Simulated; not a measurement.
# HfTe2 (P-3m1): reference runs

Reference runs on HfTe2: the cell as given and a disturbed copy.

All numbers are computed with an electronic-structure code; they aren't measurements. Logs are shortened: lines on timing, memory, paths and dates and some standing lists are left out, and cuts for length are marked.

## (1) The crystal as given

It takes space group P-3m1 (No. 164, trigonal). The conventional cell has a = 3.992 Å, b = 3.992 Å, c = 7.032 Å, α = 90.00°, β = 90.00°, γ = 120.00°. Hf (site symmetry -3m) is surrounded by 6 Te at 2.89 Å. Te (site symmetry 3m) has 3 Hf at 2.89 Å as nearest neighbours.

The cell is a database's computed one.

## (2) Single point, PBE

Input file input.yaml:

```yaml
crystal:
  lattice:
    - [3.9924001523, 0.0, 0.0]
    - [-1.9962000762, 3.457519954, 0.0]
    - [0.0, 0.0, 7.03236271]
  atoms:
    - { symbol: Hf, position: [0.0, 0.0, 0.0] }
    - { symbol: Te, position: [0.6666666667, 0.3333333333, 0.75269935] }
    - { symbol: Te, position: [0.3333333333, 0.6666666667, 0.24730065] }
kpoints:
  mp_grid: { grid: [8, 8, 4] }
scf:
  occupations: { method: fermi_dirac, width: 0.05 }
hamiltonian:
  xc: pbe
  pseudopotentials: { kind: all_electron, lapw: { basis_error: 0.001 } }
output:
  forces: true
  stress: true
  eigenvalues: true
  populations: true
```

Potentials or basis: all-electron LAPW, scalar-relativistic.

Command:

```sh
$ dft run input.yaml --threads 2 --pin off --max-ram 5120MiB --backend cpu --events-out ev --progress --plain --runs-dir out
```

Standard output:

```text
Warning: RAYON_NUM_THREADS=2 ignored (pool sized by the plan → 2); use --threads N
Hf: projections on atomic orbitals take those of the free atom 1s2 2s2 2p6 3s2 3p6 3d10 4s2 4p6 4d10 4f14 5s2 5p6 5d2 6s2, of charge +0.00 (hamiltonian.pseudopotentials.projection_atoms)
Te: projections on atomic orbitals take those of the free atom 1s2 2s2 2p6 3s2 3p6 3d10 4s2 4p6 4d10 5s2 5p4, of charge +0.00 (hamiltonian.pseudopotentials.projection_atoms)
LAPW: plane waves up to 8.029 Å⁻¹, error target 1.0e-3 eV per atom; small_component_spin mean_spin; Te in spheres of 1.407 Å, 24 of its electrons in bands, Dirac shells []; Hf in spheres of 1.480 Å, 36 of its electrons in bands, Dirac shells [] (how accurate: hamiltonian.pseudopotentials.lapw.basis_error, Limitations)
Engine: dft, aarch64-unknown-linux-gnu
Pseudopotentials: kind: all_electron
Pseudopotential: Hf, LAPW, valence charge 36, lapw/all_electron/scalar/gaussian/Hf, Koelling and Harmon's equation, gaussian nucleus
Pseudopotential: Te, LAPW, valence charge 24, lapw/all_electron/scalar/gaussian/Te, Koelling and Harmon's equation, gaussian nucleus
Functional definition: PBE
  parameter kappa = 0.804
  parameter beta = 0.06672455060314922
  exchange = pbe_x(kappa = kappa, mu = beta*pi^2/3)
  correlation = pbe_c(beta = beta)
Crystal: 3 atoms, lattice volume = 97.073 Å³
Basis set: ecut = 245.60903667323743 eV, 857 PW (Γ), exchange–correlation at level 2
Bands: 51, of which v1, the nominal top of the filled ones, is band 42 counted from 1 (41 counted from 0)
Symmetry: 12 space group operations
Space group: P-3m1 (ITA 164), of the structure as read, at distance tolerance 4.6e-5 Å
k-points: 35 of 256
Non-local potential: Hf, projectors of the file, none
Non-local potential: Te, projectors of the file, none
Initial density: superposition of atomic densities (chi_scale 0.1, normalization cell, long waves kept (reshape's long-wave potential 0.21 eV rms))
Initial wavefunctions: plane waves of lowest kinetic energy (no species holds an atomic orbital)
Functional: x = pbe(κ = 0.804, μ = 0.2195149727645171), c = pbe(β = 0.06672455060314922)
iter 1 solved again at ethr=1.02e-3 eV; its pass at ethr=1.00e-1 eV (dr2=8.57e-1 eV) is discarded
SCF iter   1: F=—  HF=-780021.717767 eV  |F-HF|=—  |Δ(HF+E_count)|=         —  Δρ=2.40e-2  dr2=8.58e-1  ethr=1.02e-3  ⟨swp⟩=2.1  Hψ=11224  notcnv=0
preconditioner: auto → LDOS  [metal: Δε(μ)=0.060 eV  Ē_g=12.383 eV  σ=0.050 eV  W_gap=0.28  n_scr=34 (ndim 8)  ℏωp=20.6 eV  f_vac=0.159  D(μ)=0.50/eV (n_scr^D=2)  β→1.0]
SCF iter   2: F=—  HF=-780021.781779 eV  |F-HF|=—  |Δ(HF+E_count)|=   6.40e-2  Δρ=1.53e-2  dr2=4.49e-1  ethr=1.02e-3  ⟨swp⟩=3.0  Hψ=5748  notcnv=0
iter 3 solved again at ethr=3.94e-5 eV; its pass at ethr=5.34e-4 eV (dr2=3.31e-2 eV) is discarded
SCF iter   3: F=—  HF=-780021.496069 eV  |F-HF|=—  |Δ(HF+E_count)|=   2.86e-1  Δρ=3.81e-3  dr2=3.32e-2  ethr=3.94e-5  ⟨swp⟩=2.0  Hψ=9261  notcnv=0
SCF iter   4: F=—  HF=-780021.452187 eV  |F-HF|=—  |Δ(HF+E_count)|=   4.39e-2  Δρ=1.71e-3  dr2=4.47e-3  ethr=3.94e-5  ⟨swp⟩=2.0  Hψ=5305  notcnv=0
SCF iter   5: F=—  HF=-780021.450461 eV  |F-HF|=—  |Δ(HF+E_count)|=         —  Δρ=3.71e-4  dr2=1.17e-4  ethr=5.32e-6  ⟨swp⟩=2.0  Hψ=5296  notcnv=0
the basis was enlarged: its passes take 344.2 KiB over the memory plan, 2 of 2 planned eigensolver slots
SCF iter   6: F=—  HF=-780021.450514 eV  |F-HF|=—  |Δ(HF+E_count)|=   5.34e-5  Δρ=9.87e-5  dr2=1.35e-5  ethr=1.39e-7  ⟨swp⟩=2.5  Hψ=5314  notcnv=0
SCF iter   7: F=—  HF=-780021.450522 eV  |F-HF|=—  |Δ(HF+E_count)|=   7.42e-6  Δρ=3.10e-5  dr2=3.43e-6  ethr=1.61e-8  ⟨swp⟩=3.0  Hψ=5491  notcnv=0
SCF iter   8: F=—  HF=-780021.450522 eV  |F-HF|=—  |Δ(HF+E_count)|=   2.00e-7  Δρ=1.13e-5  dr2=1.10e-7  ethr=4.09e-9  ⟨swp⟩=2.0  Hψ=5296  notcnv=0
SCF iter   9: F=-780021.450522 eV  HF=-780021.450522 eV  |F-HF|=1.02e-8  |Δ(HF+E_count)|=   1.06e-7  Δρ=3.29e-6  dr2=9.02e-9  ethr=1.31e-10  ⟨swp⟩=3.0  Hψ=5525  notcnv=0
SCF 1 converged in 9 iterations: F = -780021.450522 eV  dr2 = 9.02e-9
SCF converged after 9 iterations
Free energy (F): -780021.450522 eV
Harris-Foulkes:  -780021.450522 eV  (|F-HF|=1.02e-8)
Internal energy: -780021.444538 eV  (E = F + TS)
E sigma→0 (E₀):  -780021.447530 eV
Entropy (-TS):   -0.005984 eV (-1.995 meV/atom)
Fermi energy:    11.669620 eV
--- Per-component energies (eV) ---
  E_band       = -4287.214515
  E_kinetic    = 846991.799437
  E_xc         = -17997.983122
  E_electrostatic = -1609015.260853  (all electrons and nuclei)
  E_smearing   = -0.005984  (= −TS)
  E_closure    = 0.000000  (closes the sum)
  E_atoms      = -780005.392605  (free atoms, spherical and without spin; not in F)
  Σ components = -780021.450522   (vs F -780021.450522, Δ=0.00e0)
  Basis errors (estimates in eV, not in F): energy 4.4e-4 per atom: plane waves 4.0e-4 (2.2e-4 summed), levels above the bands 3.9e-67, relativity 9.7e-8, radial functions 3.8e-5, core shells 9.3e-7; eigenvalues (radial functions only) 1.7e-6; not estimated: angular momenta, meshes, grids; target (lapw.basis_error) 1.0e-3; muffin-tin radii Te 1.407 Å, Hf 1.480 Å
--- Forces (eV/Å), atoms counted from 1 ---
  atom   1  Hf    -0.00000000     0.00000000     0.00000000
  atom   2  Te     0.00000000    -0.00000000    -0.22344045
  atom   3  Te    -0.00000000     0.00000000     0.22344045
  max |Σ_I F_I| component: 1.05e-30 eV/Å
--- Stress (GPa, compression-positive) ---
        0.302979      -0.000000      -0.000000
       -0.000000       0.302979       0.000000
       -0.000000       0.000000       1.491899
  P = ⅓ Tr σ = 0.6993 GPa (6.993 kbar)
--- Band table (eV; the first three rows and the last of 35) ---
  k-point 0: bands = ["-190.7730", "-190.7730", "-190.7661", "-190.7418", "-190.7418", "-147.3218", "-147.3218", "-97.3675", "-97.3675", "-97.3675", "-97.3675", "-97.3506", "-97.3506", "-51.2929", "-24.7200", "-24.7200", "-24.7165", "-24.7165", "-24.6995", "-24.6995", "-24.6985", "-24.6985", "-24.6899", "-24.6890", "-19.9035", "-19.8950", "-19.8950", "-1.2918", "-1.2722", "-1.2693", "-1.2581", "-1.2581", "-1.2527", "-1.2527", "-0.4065", "0.8876", "6.7198", "9.4632", "9.4632", "11.4330", "11.9630", "11.9630", "12.5240", "12.5442", "12.5442", "15.6502", "15.6502", "15.8078", "16.0436", "18.9516", "18.9516"]
  k-point 1: bands = ["-190.7730", "-190.7730", "-190.7661", "-190.7418", "-190.7418", "-147.3218", "-147.3218", "-97.3675", "-97.3675", "-97.3675", "-97.3675", "-97.3506", "-97.3506", "-51.2929", "-24.7202", "-24.7202", "-24.7163", "-24.7163", "-24.6995", "-24.6995", "-24.6985", "-24.6985", "-24.6898", "-24.6891", "-19.9035", "-19.8950", "-19.8950", "-1.2920", "-1.2725", "-1.2693", "-1.2581", "-1.2581", "-1.2527", "-1.2527", "-0.3260", "0.7439", "7.1199", "9.4801", "9.4801", "10.4198", "11.8970", "11.8970", "12.5376", "12.5376", "12.8688", "15.8043", "15.8043", "16.1169", "16.6746", "18.9656", "18.9656"]
  k-point 2: bands = ["-190.7730", "-190.7730", "-190.7661", "-190.7418", "-190.7418", "-147.3218", "-147.3218", "-97.3675", "-97.3675", "-97.3675", "-97.3675", "-97.3506", "-97.3506", "-51.2929", "-24.7204", "-24.7204", "-24.7161", "-24.7161", "-24.6994", "-24.6994", "-24.6986", "-24.6986", "-24.6895", "-24.6894", "-19.9036", "-19.8950", "-19.8950", "-1.2922", "-1.2728", "-1.2693", "-1.2581", "-1.2581", "-1.2527", "-1.2527", "-0.2216", "0.5796", "7.7202", "9.4702", "9.4976", "9.4976", "11.8331", "11.8331", "12.5307", "12.5307", "12.9945", "15.9693", "15.9693", "16.2503", "17.7163", "18.9376", "18.9376"]
  k-point 34: bands = ["-190.7730", "-190.7730", "-190.7661", "-190.7418", "-190.7418", "-147.3218", "-147.3218", "-97.3676", "-97.3676", "-97.3676", "-97.3675", "-97.3506", "-97.3506", "-51.2914", "-24.7197", "-24.7163", "-24.7152", "-24.7143", "-24.7002", "-24.7001", "-24.6990", "-24.6985", "-24.6868", "-24.6867", "-19.9498", "-19.9309", "-19.8811", "-1.2824", "-1.2790", "-1.2628", "-1.2604", "-1.2592", "-1.2560", "-1.2524", "1.1039", "1.2081", "7.2108", "7.8712", "8.2995", "8.9892", "9.5615", "9.7974", "12.8446", "13.6066", "13.7288", "15.3851", "16.2842", "17.0974", "17.2314", "18.2387", "18.6593"]
--- Löwdin populations: 3 sites ---
  site symbol       q [e]
     0     Hf     71.5292
     1     Te     52.1579
     2     Te     52.1579
  spilling = 0.000881 (of n_electrons = 176.000000)
```

Wall time 20 s (2 threads of Arm Neoverse V1, shared host); peak memory 0.52 GiB.

Results:

```
Free energy            : -780021.4505 eV
Pressure               : 0.7 GPa
Largest force          : 0.223 eV/Å
Band gap on the k mesh : none (metal or under the smearing width)
Loewdin charges        : Hf +0.47; Te -0.16 e
```

Forces on the atoms (eV/Å):
```
Hf   0.000  0.000  0.000
Te   0.000  0.000 -0.223
Te   0.000  0.000  0.223
```

Caveat: the atomic charges don't sum to the cell's charge; this functional lacks dispersion, which binds the layers, so the pressure and a relaxed spacing across them are unreliable.

## (3) Single point, PBE (atoms moved at random, drawn with an rms of 0.05 Å)

Changes to input.yaml since step 2:

```diff
@@ -6,5 +6,5 @@
   atoms:
-    - { symbol: Hf, position: [0.0, 0.0, 0.0] }
-    - { symbol: Te, position: [0.6666666667, 0.3333333333, 0.75269935] }
-    - { symbol: Te, position: [0.3333333333, 0.6666666667, 0.24730065] }
+    - { symbol: Hf, position: [0.000553, 0.005364, 0.002771] }
+    - { symbol: Te, position: [0.669771, 0.342228, 0.74545] }
+    - { symbol: Te, position: [0.323478, 0.671802, 0.248198] }
 kpoints:
```

Potentials or basis: all-electron LAPW, scalar-relativistic.

Command:

```sh
$ dft run input.yaml --threads 2 --pin off --max-ram 5120MiB --backend cpu --events-out ev --progress --plain --runs-dir out
```

It took 2.3 min on 2 threads of Arm Neoverse V1, shared host; peak memory 1 GiB.

Results (log left out):

* Free energy: -780021.4425 eV
* Pressure: -0.2 GPa
* Largest force: 0.486 eV/Å
* Band gap on the k mesh: none (metal or under the smearing width)
* Loewdin charges: Hf +0.48; Te -0.17, -0.15 e

Forces in eV/Å, atoms in the order of the input:
```
Hf  -0.085  0.020 -0.478
Te  -0.067 -0.034  0.268
Te   0.151  0.014  0.210
```

Stress tensor (GPa, compression positive):
```
-0.42 -0.24  0.61
-0.24 -0.32  0.13
 0.61  0.13  0.09
```

Levels at points of the mesh, in eV from the Fermi level:
```csv
k point,band 38,band 39,band 40,band 41,band 42,band 43,band 44,band 45,band 46,band 47
"(0.00, 0.00, 0.00)",-2.12,-2.10,-0.23,0.32,0.35,0.84,0.90,0.94,3.81,3.92
"(0.00, 0.00, -0.50)",-2.27,-2.08,-2.05,0.19,0.19,0.88,0.92,1.31,4.17,4.25
"(0.00, -0.50, 0.00)",-3.41,-2.60,-2.37,-2.15,-1.23,0.11,2.35,2.39,3.32,4.48
"(0.00, -0.50, -0.50)",-3.90,-2.58,-2.28,-1.34,-0.98,-0.09,2.35,2.40,3.68,3.86
"(-0.50, 0.00, 0.00)",-3.44,-2.66,-2.32,-2.18,-1.23,0.11,2.37,2.41,3.32,4.52
"(-0.50, 0.00, -0.50)",-3.92,-2.57,-2.32,-1.31,-0.98,-0.06,2.36,2.41,3.66,3.82
"(-0.50, -0.50, 0.00)",-3.40,-2.58,-2.39,-2.13,-1.23,0.10,2.35,2.37,3.32,4.49
"(-0.50, -0.50, -0.50)",-3.89,-2.59,-2.27,-1.35,-0.98,-0.10,2.35,2.39,3.70,3.90
```

Caveat: the atomic charges don't sum to the cell's charge.
